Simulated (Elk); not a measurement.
# CdSe in Elk: convergence with gmaxvr

CdSe:

```
Cd Se
1.0
     0.00000    3.07027    3.07027
     3.07027    0.00000    3.07027
     3.07027    3.07027    0.00000
Cd Se
1 1
Direct
  0.00000 0.00000 0.00000
  0.25000 0.25000 0.25000
```

Measurements of this composition are mostly on another form, of space group No. 186.

| Item | Value |
| --- | --- |
| Program | Elk 11.2.3 (patched build) |
| Task | convergence study |
| Functional | PBE |
| Potentials or basis | APW+lo |
| rgkmax | 8 |
| k mesh | 6 × 6 × 6 |
| Occupations | fermi-dirac, width 0.05 eV |
| Spin | no spin polarisation |

These are the settings of the first run; the series varies gmaxvr, with any setting tied to it.

Hardware: 4 threads of Arm Neoverse V2, on a shared host.

```
gmaxvr  energy less the tightest run, at zero smearing (meV/atom)  SCF cycles  CPU time (s)  peak memory (GiB)
     8                                                      -0.06          17            26                0.1
    10                                                      -0.01          17            26               0.11
    12                                                       0.00          17            26               0.11
    14                                                       0.00          17            27               0.13
    16                                                       0.00          17            27               0.15
    20                                                       0.00          17            29               0.21
    24                                                       0.00          17            34               0.29
```

Against the tightest run, the energy stays within 1 meV/atom from 8 on. The tightest run that finished is the yardstick and may itself not be fully converged.

Caveat, for the tightest run too: some core charge leaks from the spheres.
